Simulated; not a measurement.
**What DFT gives for NbPS**

```
Nb P S
1.0
     0.00000    0.00000    4.78044
     3.47834    0.00000    0.00000
     1.73917    6.00969   -2.39022
Nb P S
2 2 2
Direct
  0.62320 0.87680 0.24640
  0.37680 0.12320 0.75360
  0.23500 0.50000 0.00000
  0.76500 0.50000 0.00000
  0.21200 0.78800 0.42400
  0.78800 0.21200 0.57600
```

Method: LDA, spin-orbit coupling; PAW, plane waves to 420 eV, 5×5×5 Γ-centred mesh, fermi-dirac occupations (width 0.1241 eV), atoms fixed.

The state carries no moments; the state need not be the lowest.

**Stress.** The pressure is -10.2 GPa (compression positive), so with the atoms held at these fractions the cell would first shrink. The principal stresses -11.6, -9.5, -9.5 GPa differ, so its shape would change too.
**At the Fermi level.** It is a metal, with about 3.1 states/eV a cell as the mean within 0.25 eV of the Fermi level, mostly Nb d (70 %).
**Forces.** The largest is on P3 (and as large on other atoms): 0.48 eV/Å, components (0.00, 0.00, 0.48). It makes 180° with the line to a nearest neighbour, P4 at 2.25 Å, pointing away from it.
**Charges.** Bader charges in e: Nb +1.45, P -0.61, S -0.84. In the mean Nb gives up most and S takes most.

Origin: a database entry at a rescaled volume. Caveats: the k mesh is coarse if the cell is a metal; atoms or cell far from equilibrium; the SCF threshold is loose for a stress.

The run behind this (6 atoms in its input) needed 3.1 min on 2 threads (processor not recorded). The program was a development build.
